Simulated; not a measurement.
## TiRh under strains and displacements

Level of theory: DFT PBE, scalar-relativistic, plane waves, PAW.

Plane waves to 420 eV, a k mesh through Γ of 12×12×12 on the computed 2-atom cell and Gaussian smearing (0.10 eV); no spin polarisation.

Reference cell:

```xyz
2
Lattice="3.1152 0.0000 0.0000 0.0000 3.1152 0.0000 0.0000 0.0000 3.1152" Properties=species:S:1:pos:R:3 pbc="T T T"
Ti    1.5576    1.5576    1.5576
Rh    0.0000    0.0000    0.0000
```

Each variant moves atoms of this cell by the vectors given, if any (Å), and then applies a symmetric strain (tensor components, Cartesian axes). The reference cell isn't relaxed at this level. Energies are per atom at zero smearing, counted from the lowest variant. Pressure is positive in compression.

1. strain (xx yy zz yz xz xy, %) 1.97 4.06 1.52 -2.00 -0.94 1.98; moves: Ti1 (0.021, -0.039, 0.090); Rh2 (-0.021, 0.039, -0.090)
2. strain (xx yy zz yz xz xy, %) -1.68 -2.64 -6.66 0.57 2.89 0.08; moves: Ti1 (-0.053, -0.081, 0.115); Rh2 (0.053, 0.081, -0.115)
3. no strain; moves: Rh2 (-0.025, -0.080, 0.124)

| result | ΔE (meV/atom) | P (GPa) | largest force (eV/Å) |
| --- | --- | --- | --- |
| A | 254.9 | 32.69 | 2.36 |
| B | 0.0 | 0.16 | 0.60 |
| C | 60.6 | -10.46 | 0.48 |

Q: Which variant gave which result?

A: A is 2, B is 3, C is 1. The pressure falls as the cell grows: from the smallest volume to the largest the variants are 2, 3, 1.

Timing: 3 timed runs behind this (PBE single point; inputs of 2 atoms) took 26 to 51 s of wall time each, on one thread (processor not recorded). Launch command: `dft run input.yaml --threads 1 --pin off --max-ram 1331MiB --backend cpu --events-out ev --progress --plain --runs-dir out`. The program was a development build.
